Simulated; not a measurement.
Method: DFT PBE, scalar-relativistic, plane waves, PAW. All cells share a 420 eV cutoff and Γ-centred k meshes spaced about 0.3 Å⁻¹ or finer (0.25 for metals, 2π included). No spin polarisation.

Relaxed forms of LaP₅:

Cell 1.

Space group P2_1/m (No. 11). a = 4.929 Å, b = 9.718 Å, c = 5.619 Å, α = 90.00°, β = 105.56°, γ = 90.00°
```csv
atom,site,symmetry,x,y,z
La,2e,m,0.4501,0.2500,0.1235
P,2e,m,0.2146,0.2500,0.5711
P,4f,1,0.7949,0.0428,0.8900
P,4f,1,0.8810,0.0910,0.5372
```

Cell 2.

Space group F-43m (No. 216). a = 10.629 Å, b = 10.629 Å, c = 10.629 Å, α = 90.00°, β = 90.00°, γ = 90.00°
```tsv
atom	site	symmetry	x	y	z
La	4b	-43m	0.5000	0.0000	0.0000
La	4d	-43m	0.2500	0.2500	0.7500
P	24g	2.mm	0.4803	0.2500	0.2500
P	16e	.3m	0.3746	0.3746	0.1254
```

**Question.** How do gap and energy differ between these forms?

**Answer.** Gaps on the mesh: 0.68 eV for cell 2, none for cell 1. Lowest in energy is cell 1; cell 2 lies 279 meV/atom higher. The widest gap doesn't belong to the lowest form. Counting P atoms around La (those within 1.25 times the shortest such distance or 1.15 times the sum of covalent radii; a plus sign parts nearer from farther groups; the shortest distance is added where it is long for a bond; a slash parts the counts of unlike sites): cell 1 (P2_1/m, 21.6 Å³/atom) has La 8+2 and P–P nets (shortest 2.19 Å); cell 2 (F-43m, 25.0 Å³/atom) has La 6/12+12 from 3.8 Å and P–P units of three or more atoms (shortest 2.18 Å).

Gaps are read on each cell's k mesh and can be smaller between its points; Kohn–Sham gaps at this level usually fall short of measured ones, and a small gap can close altogether. The zero gap of P2_1/m may come from the functional, which often closes small gaps, or the cell may be a true semimetal. Cells relaxed within their symmetry can be saddle points. Some types were kept out of the candidates beforehand, so the set may lack a known form.

Cost: of two of the runs behind this (PBE cell relaxation; inputs of 12 atoms), the shorter needed 5.5 min of wall time and the longer 20 min, on one thread of Intel Xeon at 2.5 GHz (Skylake/Cascade Lake). Launch command: `dft run input.yaml --threads 1 --pin off --max-ram 2560MiB --backend cpu --events-out ev --progress --plain --runs-dir out`. The hosts were shared with other jobs. The program was a development build.
